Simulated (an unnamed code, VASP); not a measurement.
Given: the input of a run of the unnamed code on TlCl.

input.yaml

```yaml
crystal:
  lattice:
    - [0.0, 3.2195507644, 3.2195507644]
    - [3.2195507644, 0.0, 3.2195507644]
    - [3.2195507644, 3.2195507644, 0.0]
  atoms:
    - { symbol: Tl, position: [0.0, 0.0, 0.0] }
    - { symbol: Cl, position: [0.5, 0.5, 0.5] }
hamiltonian:
  xc: revpbe
  pseudopotentials: { kind: paw }
  dispersion: d4
kpoints:
  mp_grid: { grid: [7, 7, 7] }
scf:
  occupations: { method: fermi_dirac, width: 0.05 }
output:
  forces: true
  stress: true
  eigenvalues: true
relax:
  f_tol: 0.01
  max_steps: 40
  cell: { stress_tol: 0.05 }
```

Potentials or basis: unnamed-code PAW.

Run with:

```sh
$ dft run input.yaml --threads 2 --pin off --max-ram 5632MiB --backend cpu --events-out ev --progress --plain --runs-dir out
```

Translate it to VASP 6.6.1. Potentials there: VASP PAW PBE potentials, release 64 (Tl_d, Cl).

As run (the cutoff follows the program's own potentials):

The input INCAR:

```
SYSTEM = TlCl
  PREC = Accurate
  ENCUT = 600
  EDIFF = 1E-7
  ISMEAR = -1
  SIGMA = 0.05
  LREAL = .False.
  LASPH = .True.
  NELM = 60
  ALGO = Normal
  ISIF = 3
  LWAVE = .False.
  LCHARG = .False.
  GGA = RE
  IVDW = 13
  IBRION = 2
  NSW = 40
  EDIFFG = -0.02
```

File KPOINTS:

```
regular mesh
0
Gamma
  7 7 7
  0 0 0
```

Contents of POSCAR:

```
TlCl
1.0
    0.0000000000      3.2195507644      3.2195507644
    3.2195507644      0.0000000000      3.2195507644
    3.2195507644      3.2195507644      0.0000000000
Tl Cl
1 1
Direct
    0.0000000000      0.0000000000      0.0000000000
    0.5000000000      0.5000000000      0.5000000000
```

Potentials or basis: VASP PAW PBE potentials, release 64 (Tl_d, Cl).

Run with:

```sh
$ cat potpaw_PBE.64/Tl_d/POTCAR potpaw_PBE.64/Cl/POTCAR > POTCAR
$ mpirun -np 1 vasp_std > vasp.out
```

Both were run:

|  | VASP | unnamed code | unnamed code less VASP |
| --- | --- | --- | --- |
| gap on the k mesh at the Fermi level, each at its own relaxed structure (eV) | 3.04 | 3.03 | -0.007 |
| relaxed volume (Å³/atom) | 35.52 | 35.51 | -0.002 |
| relaxed cell length with the largest relative difference (Å) | 4.649 | 4.649 | -0.0001 |
| energy change over the relaxation (meV/atom) | -71 | -71 | -0.4 |

Caveats: spin-orbit coupling is left out, which as a rule narrows the gap of such compounds by several tenths of an eV; the PAW data sets were made with another functional, which shifts forces and pressure a little (VASP); an odd mesh through Γ misses points on the zone boundary, where band edges often lie (VASP); odd divisions of the mesh miss points on the zone boundary, where band edges often lie, so the gap on the mesh can be too wide (unnamed code); the plane-wave basis is chosen anew once the cell has moved, so the energies of steps on either side of that aren't comparable (unnamed code); the PAW data sets come from PBE, with cores solved anew for the run's functional, which leaves a small shift of forces and pressure (unnamed code).

How long it took:

- unnamed code: 8.1 s of wall time on 2 threads of an Arm Neoverse V2, started by `dft run input.yaml --threads 2 --pin off --max-ram 5632MiB --backend cpu --events-out ev --progress --plain --runs-dir out`.

Each run was timed once on a host shared with other jobs, which can slow it. The unnamed code's time covers its whole relaxation, of 10 steps. The unnamed code was a development build.
